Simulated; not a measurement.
# In2Au under changes of volume

One of the cells (22.907 Å³/atom); the others are scaled copies at fixed shape and fractional positions:

```
CELL_PARAMETERS angstrom
0.00000 3.25100 3.25100
3.25100 0.00000 3.25100
3.25100 3.25100 0.00000
ATOMIC_POSITIONS crystal
Au 0.00000 0.00000 0.00000
In 0.75000 0.75000 0.75000
In 0.25000 0.25000 0.25000
```

* Program: an electronic-structure code
* Functional: LDA
* Potentials or basis: all-electron LAPW, scalar-relativistic
* Cutoff: 240 eV (chosen from the basis error)
* Basis error allowed: 0.002 eV/atom
* k mesh: 7 × 7 × 7
* Occupations: fermi-dirac, width 0.05 eV
* Spin: no spin polarisation

```csv
volume (Å³/atom),energy over the lowest point (meV/atom),pressure (GPa)
21.532,12.33,4.1
21.990,3.68,2.2
22.448,0.00,0.6
22.907,0.24,-0.8
23.365,3.94,-2.0
23.823,?,?
24.281,21.14,-4.2
```

Q: What does the run at 23.823 Å³/atom give?

A: Energy over the lowest point 10.95 meV/atom; pressure -3.1 GPa.

Worked out: A Birch-Murnaghan fit of order 3 (a polynomial in V^(-2/3)) to the other rows has its minimum at 22.65 Å³/atom with B0 = V·E''(V) = 67 GPa and B' = 4.9. It gives 11.14 meV/atom at 23.823 Å³/atom, against the run's 10.95, and -dE/dV = -3.0 GPa, against -3.1.

Energies are extrapolated to zero smearing.

Timing: 7 timed runs behind this (LDA single point; inputs of 3 atoms) took 6.2 to 7.8 s of wall time each (median 7.3 s), on 2 threads of Arm Neoverse V2. Launch command: `dft run input.yaml --threads 2 --pin off --max-ram 8192MiB --backend cpu --events-out ev --progress --plain --runs-dir out`. The hosts were shared with other jobs. The program was a development build.
